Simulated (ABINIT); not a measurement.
The system is AlAs.

```
As Al
1.0
     0.00000    2.83040    2.83040
     2.83040    0.00000    2.83040
     2.83040    2.83040    0.00000
As Al
1 1
Direct
  0.75000 0.75000 0.75000
  0.00000 0.00000 0.00000
```

Program: ABINIT 10.8.3 (patched build). Alike in all runs: task band structure; potentials or basis JTH PAW PBE v2.0; no spin polarisation; cell as given; k mesh 8 × 8 × 8; cutoff (eV) 490; smearing fermi-dirac 0.05 eV.

Q: Order these runs on this cell by their pressure, lowest first.
A. level BLYP
B. level AM05
C. level LDA
D. level PBE

A: C (-0.9 GPa), B (0.9 GPa), D (2.6 GPa), A (4.8 GPa).

Caveats: the PAW data sets were made with another functional, which shifts forces and pressure a little (some runs).

Run times: 4 timed runs behind this (inputs of 2 atoms) took 46 to 51 s of wall time each, on one thread of Arm Neoverse V1. The hosts were shared, so the times are rough.
